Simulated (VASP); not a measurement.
# NbIr3 (Pm-3m) in VASP: further runs, part 2 of 2

VASP 6.6.1. The steps go on from the part before.

## (3) Electric field gradients, PBE

The input, INCAR:

```
SYSTEM = NbIr3
PREC = Accurate
ENCUT = 520
EDIFF = 1E-8
ISMEAR = -1
SIGMA = 0.05
LREAL = .False.
LASPH = .True.
NELM = 100
ALGO = Normal
ISIF = 2
LWAVE = .False.
LCHARG = .False.
GGA = PE
LEFG = .True.
NBANDS = 28
```

The input, KPOINTS:

```
regular mesh
0
Gamma
  9 9 9
  0 0 0
```

The input, POSCAR:

```
NbIr3
1.0
    3.8900000000      0.0000000000      0.0000000000
    0.0000000000      3.8900000000      0.0000000000
    0.0000000000      0.0000000000      3.8900000000
Nb Ir
1 3
Direct
    0.0000000000      0.0000000000      0.0000000000
    0.0000000000      0.5000000000      0.5000000000
    0.5000000000      0.0000000000      0.5000000000
    0.5000000000      0.5000000000      0.0000000000
```

Potentials or basis: VASP PAW PBE potentials, release 64 (Nb_sv, Ir).

Launch:

```
$ cat potpaw_PBE.64/Nb_sv/POTCAR potpaw_PBE.64/Ir/POTCAR > POTCAR
$ mpirun -np 1 vasp_std > vasp.out
```

OUTCAR:

```text
SYSTEM = NbIr3
   PREC = Accurate
   ENCUT = 520
   EDIFF = 1E-8
   ISMEAR = -1
   LREAL = .False.
   LASPH = .True.
   NELM = 100
   ISIF = 2
   GGA = PE

 ion  position               nearest neighbor table
   1  0.000  0.000  0.000-   2 2.75   3 2.75   4 2.75   2 2.75   3 2.75   2 2.75   4 2.75   2 2.75
                             3 2.75   4 2.75   3 2.75   4 2.75
   2  0.000  0.500  0.500-   1 2.75   3 2.75   4 2.75   1 2.75   4 2.75   1 2.75   3 2.75   1 2.75
                             3 2.75   4 2.75   4 2.75   3 2.75
   3  0.500  0.000  0.500-   1 2.75   2 2.75   4 2.75   1 2.75   4 2.75   2 2.75   4 2.75   4 2.75
                             1 2.75   2 2.75   1 2.75   2 2.75
   4  0.500  0.500  0.000-   1 2.75   2 2.75   3 2.75   2 2.75   3 2.75   1 2.75   3 2.75   3 2.75
                             1 2.75   2 2.75   2 2.75   1 2.75

  LATTYP: Found a simple cubic cell.
 ALAT       =     3.8900000000

  Lattice vectors:

 A1 = (   3.8900000000,   0.0000000000,   0.0000000000)
 A2 = (   0.0000000000,   3.8900000000,   0.0000000000)
 A3 = (   0.0000000000,   0.0000000000,   3.8900000000)

Analysis of symmetry for initial positions (statically):
=====================================================================
 Subroutine PRICEL returns:
 Original cell was already a primitive cell.

 Routine SETGRP: Setting up the symmetry group for a
 simple cubic supercell.

 Subroutine GETGRP returns: Found 48 space group operations
 (whereof 48 operations were pure point group operations)
 out of a pool of 48 trial point group operations.

The static configuration has the point symmetry O_h .

Analysis of symmetry for dynamics (positions and initial velocities):
[... 919 lines left out ...]
  FORCE on cell =-STRESS in cart. coord.  units (eV):
  Direction    XX          YY          ZZ          XY          YZ          ZX
  --------------------------------------------------------------------------------------
  -------------------------------------------------------------------------------------
  Total        2.9759369      2.9759369      2.9759369      0.0000000     -0.0000000      0.0000000
  in kB       81.0000896     81.0000896     81.0000896      0.0000000     -0.0000000      0.0000000
  external PRESSURE =      81.0000896 kB  Pullay stress =       0.0000000 kB

 VOLUME and BASIS-vectors are now :
 -----------------------------------------------------------------------------
  energy-cutoff  :      520.00
  volume of cell :       58.86
      direct lattice vectors                 reciprocal lattice vectors
     3.890000000  0.000000000  0.000000000     0.257069409  0.000000000  0.000000000
     0.000000000  3.890000000  0.000000000     0.000000000  0.257069409  0.000000000
     0.000000000  0.000000000  3.890000000     0.000000000  0.000000000  0.257069409

 POSITION                                       TOTAL-FORCE (eV/Angst)
 -----------------------------------------------------------------------------------
      0.00000      0.00000      0.00000         0.000000      0.000000      0.000000
      0.00000      1.94500      1.94500         0.000000      0.000000      0.000000
      1.94500      0.00000      1.94500         0.000000      0.000000      0.000000
      1.94500      1.94500      0.00000         0.000000      0.000000      0.000000
 -----------------------------------------------------------------------------------
    total drift:                                0.000000      0.000000     -0.000000

  FREE ENERGIE OF THE ION-ELECTRON SYSTEM (eV)
  ---------------------------------------------------
  free  energy   TOTEN  =       -39.2475685978 eV

  energy  without entropy=      -39.2356001472  energy(sigma->0) =      -39.24158437

 Electric field gradients (V/A^2)
---------------------------------------------------------------------
 ion       V_xx      V_yy      V_zz      V_xy      V_xz      V_yz
---------------------------------------------------------------------
   1       0.000     0.000    -0.000     0.000     0.000    -0.000
   2       7.094    -3.547    -3.547    -0.000     0.000     0.000
   3      -3.547     7.094    -3.547    -0.000     0.000    -0.000
   4      -3.547    -3.547     7.094    -0.000     0.000     0.000
---------------------------------------------------------------------

 Electric field gradients after diagonalization (V/A^2)
 (convention: |V_zz| > |V_xx| > |V_yy|)
----------------------------------------------------------------------
 ion       V_xx      V_yy      V_zz     asymmetry (V_yy - V_xx)/ V_zz
----------------------------------------------------------------------
   1       0.000     0.000    -0.000       0.049
   2      -3.547    -3.547     7.094       0.000
   3      -3.547    -3.547     7.094       0.000
   4      -3.547    -3.547     7.094       0.000
----------------------------------------------------------------------

           NMR quadrupolar parameters

 Cq : quadrupolar parameter    Cq=e*Q*V_zz/h
 eta: asymmetry parameters     (V_yy - V_xx)/ V_zz
 Q  : nuclear electric quadrupole moment in mb (millibarn)
----------------------------------------------------------------------
 ion       Cq(MHz)       eta       Q (mb)
----------------------------------------------------------------------
   1      -0.000       0.049       1.000
   2       0.017       0.000       1.000
   3       0.017       0.000       1.000
   4       0.017       0.000       1.000
----------------------------------------------------------------------
```

OSZICAR:

```text
N       E                     dE             d eps       ncg     rms          rms(c)
DAV:   1     0.460310358062E+03    0.46031E+03   -0.19247E+04  1960   0.148E+03
DAV:   2    -0.145248312865E+02   -0.47484E+03   -0.45795E+03  1972   0.496E+02
DAV:   3    -0.398991320965E+02   -0.25374E+02   -0.23899E+02  2768   0.115E+02
DAV:   4    -0.415240615684E+02   -0.16249E+01   -0.16074E+01  3080   0.278E+01
DAV:   5    -0.415708264494E+02   -0.46765E-01   -0.46715E-01  2816   0.425E+00    0.238E+01
DAV:   6    -0.396221885552E+02    0.19486E+01   -0.31078E+00  2512   0.166E+01    0.842E+00
DAV:   7    -0.392779904071E+02    0.34420E+00   -0.13931E+00  3268   0.983E+00    0.246E+00
DAV:   8    -0.392581907994E+02    0.19800E-01   -0.59892E-02  2704   0.214E+00    0.180E+00
DAV:   9    -0.392505558872E+02    0.76349E-02   -0.90236E-03  2204   0.849E-01    0.972E-01
DAV:  10    -0.392475014394E+02    0.30544E-02   -0.87712E-03  2852   0.739E-01    0.569E-02
DAV:  11    -0.392475554987E+02   -0.54059E-04   -0.59473E-04  2352   0.226E-01    0.461E-02
DAV:  12    -0.392475675895E+02   -0.12091E-04   -0.48717E-05  3344   0.659E-02    0.128E-02
DAV:  13    -0.392475686028E+02   -0.10133E-05   -0.34174E-06  2644   0.161E-02    0.791E-03
DAV:  14    -0.392475687515E+02   -0.14867E-06   -0.62253E-07  2812   0.809E-03    0.253E-03
DAV:  15    -0.392475685769E+02    0.17463E-06   -0.71386E-08  2588   0.261E-03    0.106E-03
DAV:  16    -0.392475685595E+02    0.17410E-07   -0.22951E-08  1748   0.102E-03    0.245E-04
DAV:  17    -0.392475685924E+02   -0.32906E-07   -0.25106E-09  1140   0.382E-04    0.140E-04
DAV:  18    -0.392475685978E+02   -0.53992E-08   -0.74881E-10  1128   0.265E-04
   1 F= -.39247569E+02 E0= -.39241584E+02  d E =-.119685E-01
```

Wall time 64 s (1 thread of Intel Xeon Platinum 8488C (Sapphire Rapids), shared host); peak memory 0.2 GiB.

Results:

```yaml
Free_energy: -39.2476 eV
Pressure: 8.1 GPa
Band_gap_on_the_k_mesh: none (metal or under the smearing width)
```

Electric field gradients, principal values (V/Å²):
```csv
atom,Vxx,Vyy,Vzz
1 Nb,0.000,0.000,0.000
2 Ir,-3.547,-3.547,7.094
3 Ir,-3.547,-3.547,7.094
4 Ir,-3.547,-3.547,7.094
```

The run has no spin-orbit coupling, so splittings on Ir are missing.
